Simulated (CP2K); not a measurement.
FeGe2 under changes of volume

One of the cells (14.315 Å³/atom); the others are scaled copies at fixed shape and fractional positions:

```
CELL_PARAMETERS angstrom
4.85050 0.00000 0.00000
-2.37266 4.23058 0.00000
-1.23892 -2.11529 4.18545
ATOMIC_POSITIONS crystal
Ge 0.84511 0.34511 0.19021
Ge 0.65489 0.84511 0.50000
Ge 0.34511 0.15489 0.50000
Ge 0.15489 0.65489 0.80979
Fe 0.25000 0.25000 0.00000
Fe 0.75000 0.75000 0.00000
```

The cell is a database's computed one.

```yaml
Program: CP2K 2026.2
Functional: PBEsol
Potentials_or_basis: POTENTIAL_UZH Ge GTH-PBE-q4, Fe GTH-PBE-q16; TZVP-MOLOPT-PBE-GTH basis
Density_cutoff: 6803 eV
k_mesh: 7 × 7 × 7
Occupations: fermi-dirac, width 0.05 eV
Spin: collinear spin, ferromagnetic start
Starting_moments: "[0.0, 0.0, 0.0, 0.0, 3.0, 3.0] μB"
```

```tsv
volume (Å³/atom)	energy over the lowest point (meV/atom)	pressure (GPa)	moment (μB per cell)	largest force (eV/Å)
13.456	?	?	?	?
13.742	9.15	5.6	2.42	0.141
14.028	2.00	2.5	2.52	0.137
14.315	0.00	-0.2	2.62	0.133
14.601	2.49	-2.5	2.74	0.128
14.887	8.82	-4.5	2.87	0.120
15.173	18.57	-6.3	2.99	0.112
```

Problem. What does the run at 13.456 Å³/atom give?

Solution. Energy over the lowest point 22.55 meV/atom; pressure 9.1 GPa; moment 2.33 μB per cell; largest force 0.146 eV/Å.

Worked out: A Birch-Murnaghan fit of order 3 (a polynomial in V^(-2/3)) to the other rows has its minimum at 14.29 Å³/atom with B0 = V·E''(V) = 126 GPa and B' = 6.0 at fixed shape and positions, which overstates the stiffness. It gives 22.18 meV/atom at 13.456 Å³/atom, against the run's 22.55, and -dE/dV = 9.1 GPa, against 9.1. A parabola through the other rows of the moment, of slope 0.304 μB per Å³/atom there, extrapolates to 2.33 μB, against the run's 2.33.

Energies are extrapolated to zero smearing.

Caveats: the potentials were made for another functional, which shifts forces and pressure; the basis of atomic orbitals isn't converged, which shifts pressures, moduli and gaps.

Run times: 7 timed runs behind this (PBEsol single point; inputs of 6 atoms) needed 92 s to 5.6 min of wall time each (median 2.4 min), on 3 MPI ranks of Arm Neoverse V1. Launch command: `OMP_NUM_THREADS=1 mpirun -n 3 cp2k.psmp -i fege2_eos.inp -o fege2_eos.out`. The hosts were shared with other jobs, which can slow a run.
